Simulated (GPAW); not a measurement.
The system is ZnO.

```xyz
2
Lattice="-0.0780 2.1601 2.1803 2.1598 -0.1104 2.2127 2.1237 2.1564 -0.0743" Properties=species:S:1:pos:R:3 pbc="T T T"
Zn    2.0369    4.2341    2.1113
O     2.1116    2.1854    2.1540
```

The cell comes from a database or a generator and needn't be the stable form of this composition.

The cell isn't the ideal one: all atoms moved at random, sigma 0.1 Å a component, cell strained at random, sigma 0.03.

Base run:

```yaml
Program: GPAW 26.7.0
Functional: BEEF-vdW
Potentials_or_basis: GPAW PAW data sets (gpaw-data 1.2.1)
Cutoff: 800 eV
Basis: pw
k_mesh: 10 × 10 × 10
Occupations: fermi-dirac, width 0.05 eV
Spin: no spin polarisation
```

Its results: band gap on the k mesh 0.70 eV, indirect (least direct gap 1.34 eV); largest force 0.330 eV/Å.

Q: The run is repeated on the same cell with these changes: functional from BEEF-vdW to PBE. What comes out?

A: Band gap on the k mesh 0.44 eV, indirect (least direct gap 1.16 eV); largest force 0.266 eV/Å.

Caveats: the PAW data sets were made with another functional, which shifts forces and pressure a little (some runs).

A k mesh can miss the band edges.

Wall times with 2 atoms in the input: PBE single point, 3.8 min; BEEF-vdW single point, 3.8 min. They ran on one thread of Intel Xeon Platinum 8488C (Sapphire Rapids). This isn't a like-for-like benchmark. The hosts were shared, so the times are rough.
